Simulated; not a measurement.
## Lattice dynamics at Γ of TaAlO4 (Cmmm)

Perturbation theory with PBEsol on the PBEsol cell, ground state and force constants on a 4×4×6 mesh. (Simulation; spin polarisation is off.)

The symmetry is Cmmm (No. 65, orthorhombic); conventional cell a = 6.385 Å, b = 6.516 Å, c = 2.981 Å, 10.34 Å³ an atom. Ta is surrounded by 6 O at 1.97–1.98 Å; Al is surrounded by 6 O at 1.93–1.95 Å; O is surrounded by 2 Al at 1.93 Å and 1 Ta at 1.97 Å; O is surrounded by 1 Al at 1.95 Å and 2 Ta at 1.98 Å.

```
CELL_PARAMETERS angstrom
3.19258 -3.25823 0.00000
3.19258 3.25823 0.00000
0.00000 0.00000 2.98096
ATOMIC_POSITIONS crystal
Ta 0.00000 0.00000 0.00000
Al 0.50000 0.50000 0.50000
O 0.69182 0.69182 0.00000
O 0.79903 0.20097 0.50000
O 0.20097 0.79903 0.50000
O 0.30818 0.30818 0.00000
```

Optical modes without the longitudinal term:
```tsv
ω (cm⁻¹)	degeneracy	IR intensity, summed over the level ((D/Å)²/amu)
97	1	21.09
154	1	0.00
255	1	33.76
288	1	7.00
340	1	49.18
354	1	28.09
375	1	0.00
431	1	4.29
445	1	0.00
471	1	0.29
529	1	32.29
544	1	0.00
580	1	8.05
650	1	0.00
838	1	0.00
```

The zone-centre optical frequencies run from 97 to 838 cm⁻¹, none imaginary (the rest of the zone wasn't tested). The long-range field leaves the highest mode where it is. The program warns that the force constants, and all that is formed from them, aren't settled on this k mesh. Of the real levels 9 are infrared active, the strongest at 340 cm⁻¹.

The clamped-ion dielectric constant comes out as 4.77, 3.91 and 5.33 along x, y and z. With the ions relaxed, ε⁰ is 27, 15 and 97 along x, y and z. Born charges, averaged over directions: Ta +6.25, Al +3.81, O -2.59 to -2.44 e.

For comparison, on the r2SCAN cell the mean ε∞ is 4.27 with r2SCAN (ground state on 6×6×8; least gap 2.41 eV).

Spin-orbit coupling is left out, which matters wherever the heavy atoms make up the band edges.

Time and hardware: 7 timed runs behind this needed 4.1 s to 2.5 min of wall time each (median 27 s), on 4 threads of AMD EPYC (Zen 3). Of these: PBE band structure (6 atoms), 4.1 s; r2SCAN single point (6 atoms), 6.7 s; PBE relaxation (6 atoms), 18 s; PBEsol relaxation (6 atoms), 27 s; r2SCAN relaxation (6 atoms), 30 s; PBEsol phonon run, 1.7 min. Launch command: `dft run input.yaml --threads 4 --pin off --max-ram 6451MiB --backend cpu --events-out ev --progress --plain --runs-dir out`. This isn't a like-for-like benchmark. The hosts were shared, and the program was a development build.
